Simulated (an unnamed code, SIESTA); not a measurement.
This is a calculation of BiTe3 for SIESTA 5.4.2. The cell comes from a database or a generator and needn't be the stable form of this composition.

File BiTe3.fdf:

```
SystemName                      BiTe3
SystemLabel                     BiTe3
NumberOfSpecies                 2
NumberOfAtoms                   4
%block ChemicalSpeciesLabel
  1  83 Bi
  2  52 Te
%endblock ChemicalSpeciesLabel

LatticeConstant                 1.0 Ang
%block LatticeVectors
     2.1583991894     1.2461523530     8.2915284248
    -2.1583991894     1.2461523530     8.2915284248
     0.0000000000    -2.4923047060     8.2915284248
%endblock LatticeVectors
AtomicCoordinatesFormat         Fractional
%block AtomicCoordinatesAndAtomicSpecies
     0.6074350000     0.6074350000     0.6074350000  1  Bi
     0.1948200000     0.1948200000     0.1948200000  2  Te
     0.0227230000     0.0227230000     0.0227230000  2  Te
     0.7765230000     0.7765230000     0.7765230000  2  Te
%endblock AtomicCoordinatesAndAtomicSpecies

%block kgrid.MonkhorstPack
    7   0   0  0.0
    0   7   0  0.0
    0   0   7  0.0
%endblock kgrid.MonkhorstPack
XC.Functional                   GGA
XC.Authors                      PBEsol
PAO.BasisSize                   DZP
PAO.EnergyShift                 0.003 Ry
Mesh.Cutoff                     500 Ry
OccupationFunction              FD
ElectronicTemperature           0.05 eV
MaxSCFIterations                120
SCF.MustConverge                false
SCF.Mixer.Method                Pulay
SCF.Mixer.Weight                0.25
SCF.Mixer.History               8
SCF.DM.Tolerance                5.0e-05
SCF.H.Tolerance                 1.0e-03 eV
WriteForces                     true
Charge.Mulliken                 end
%block PAO.Basis
  Bi 4
  n=6 0 2
    5.772 0.000
  n=6 1 2
    8.065 0.000
  n=5 2 2
    3.889 0.000
  n=6 2 1
    8.065
  Te 4
  n=5 0 2
    5.613 0.000
  n=5 1 2
    7.253 0.000
  n=4 2 2
    3.260 0.000
  n=5 2 1
    7.253
%endblock PAO.Basis
```

Potentials or basis: PseudoDojo 0.4 standard (PBEsol files), converted to PSML, two zetas on semicore shells, DZP (energy shift 0.003 Ry; two zetas on semicore shells).

Launch:

```sh
$ siesta < BiTe3.fdf > BiTe3.out 2>&1
```

Task: What does the same run look like in the unnamed code? Potentials or basis there: all-electron LAPW, scalar-relativistic.

Result: As run (cutoffs and basis follow the program's own potentials, and thresholds, step limits or extra output files can differ):

input.yaml

```yaml
crystal:
  lattice:
    - [2.1583991894, 1.246152353, 8.2915284248]
    - [-2.1583991894, 1.246152353, 8.2915284248]
    - [0.0, -2.492304706, 8.2915284248]
  atoms:
    - { symbol: Bi, position: [0.607435, 0.607435, 0.607435] }
    - { symbol: Te, position: [0.19482, 0.19482, 0.19482] }
    - { symbol: Te, position: [0.022723, 0.022723, 0.022723] }
    - { symbol: Te, position: [0.776523, 0.776523, 0.776523] }
kpoints:
  mp_grid: { grid: [7, 7, 7] }
scf:
  occupations: { method: fermi_dirac, width: 0.05 }
hamiltonian:
  xc: pbesol
  pseudopotentials: { kind: all_electron, lapw: { basis_error: 0.001 } }
output:
  forces: true
  stress: true
  eigenvalues: true
  populations: true
```

Potentials or basis: all-electron LAPW, scalar-relativistic.

Launch:

```console
$ dft run input.yaml --threads 2 --pin off --max-ram 8192MiB --backend cpu --events-out ev --progress --plain --runs-dir out
```

Both were run:

|  | SIESTA | unnamed code |
| --- | --- | --- |
| Pressure | -1.6 GPa | -2.5 GPa |
| Largest force | 0.090 eV/Å | 0.081 eV/Å |

Where the unnamed code's input types no cutoff or centring, it takes its own default and a Γ-centred mesh.

Pressure is positive in compression.

Wall time with 4 atoms in the input: PBEsol single point in the unnamed code, 65 s on 2 threads of Arm Neoverse V1. The hosts were shared, and the unnamed code was a development build.
